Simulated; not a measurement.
## Review of an SCF result for CrSe$_{2}$

The cell (6 atoms) is CrSe$_{2}$ as a measured crystal structure (space group C2/m, primitive cell doubled). Sizeable forces remain on the atoms, so the positions aren't those of the computed minimum. Source: COD entry 4342498; the sample's temperature and pressure aren't taken into account, and it need not be the stable phase.

Theory: DFT, PBE+U, PAW, plane waves, scalar-relativistic.

```yaml
crystal:
  lattice:
    - [-6.1705, 0.0, 0.0]
    - [0.0, 3.6053, 0.0]
    - [1.04333, 0.0, -11.42446]
  atoms:
    - { symbol: Se, position: [0.6858, 0.0, 0.124] }
    - { symbol: Se, position: [0.1858, 0.5, 0.124] }
    - { symbol: Se, position: [0.8142, 0.5, 0.876] }
    - { symbol: Se, position: [0.3142, 0.0, 0.876] }
    - { symbol: Cr, position: [0.0, 0.0, 0.0], spin: 3.0 }
    - { symbol: Cr, position: [0.5, 0.5, 0.0], spin: -3.0 }
magnetization:
  spin_polarized: true
hamiltonian:
  xc: pbe
  pseudopotentials: { kind: paw }
  hubbard: { sites: [{ species: Cr, l: d, u_eff: 6.5 }] }
basis:
  ecutwfc: 420
kpoints:
  mp_grid: { grid: [4, 6, 2] }
scf:
  occupations: { method: fermi_dirac, width: 0.03 }
  lower_state_search: "off"
output:
  forces: true
  stress: true
```

Wall time and machine: 28 s on 2 threads of Arm Neoverse V2 (shared host), peak memory 1 GiB.

The end of the output:

```
SCF converged after 17 iterations
Magnetization: -0.0000 μB (46.0000 up, 46.0000 down)
Absolute magnetization: 8.6112 μB (∫|ρ↑−ρ↓|, with the PAW one-centre terms)
Spin contamination: 3.9036 ħ² per cell (⟨S²⟩ above its minimum at these occupations)
Per-site moments (μB) at R_I (Å): [(0.0994, 1.0340), (-0.0994, 1.0340), (-0.0994, 1.0340), (0.0994, 1.0340), (3.3108, 1.0340), (-3.3108, 1.0340)]
Free energy (F): -28626.263847 eV
Harris-Foulkes:  -28626.263847 eV  (|F-HF|=6.40e-9)
Internal energy: -28626.238191 eV  (E = F + TS)
E sigma→0 (E₀):  -28626.251019 eV
Entropy (-TS):   -0.025656 eV (-4.276 meV/atom)
Fermi energy:    1.394205 eV
--- Forces (eV/Å), atoms counted from 1 ---
  atom   1  Se     0.05864259    -0.00000000    -0.93485522
  atom   2  Se     0.05864217    -0.00000000    -0.93485271
  atom   3  Se    -0.05864217     0.00000000     0.93485271
  atom   4  Se    -0.05864259     0.00000000     0.93485522
  atom   5  Cr     0.00000000     0.00000000    -0.00000000
  atom   6  Cr     0.00000000     0.00000000     0.00000000
--- Stress (GPa, compression-positive) ---
        3.211858       0.000000      -0.209510
        0.000000       3.112439       0.000000
       -0.209516       0.000000       3.339198
  P = ⅓ Tr σ = 3.2212 GPa (32.212 kbar)
```

A static U favours moments and orbital order; the result depends on U and need not be the measured state.

Site moments are taken inside atomic spheres and don't add up to the total.

Eigenvalues of the Hubbard occupation matrices: Cr5 up 0.63 0.65 0.98 0.99 0.99, down 0.04 0.04 0.04 0.20 0.20; Cr6 up 0.04 0.04 0.04 0.20 0.20, down 0.63 0.65 0.98 0.99 0.99.

Problem. Has the SCF ended in the lowest solution? If not, by how much is it too high?

Solution. No. A state 58.0 meV/atom (0.348 eV per cell) lower exists in this cell: ferromagnetic with opposed moments on main-group atoms, site moments Se1 -0.45, Se2 -0.45, Se3 -0.45, Se4 -0.45, Cr5 3.39, Cr6 3.39 μB, total 4.84 μB per cell, no gap on the k-mesh. It was reached from: parallel moments, default search for lower states [Cr5 3.00, Cr6 3.00 μB]; parallel moments, Broyden mixing, no switch to direct minimisation [Cr5 3.00, Cr6 3.00 μB]. Its occupation eigenvalues are Cr5 up 0.68 0.68 0.98 0.98 0.99, down 0.04 0.04 0.04 0.18 0.18; Cr6 up 0.68 0.68 0.98 0.98 0.99, down 0.04 0.04 0.04 0.18 0.18. The wrong state matters: the pressure is 3.6 GPa there against 3.2 GPa here, and forces differ by up to 0.05 eV/Å (largest force 0.97 there, 0.94 eV/Å here). This multiple of the primitive cell fits some opposed orders; other multiples fit others. Orders that need a larger cell or non-collinear spins weren't tried.
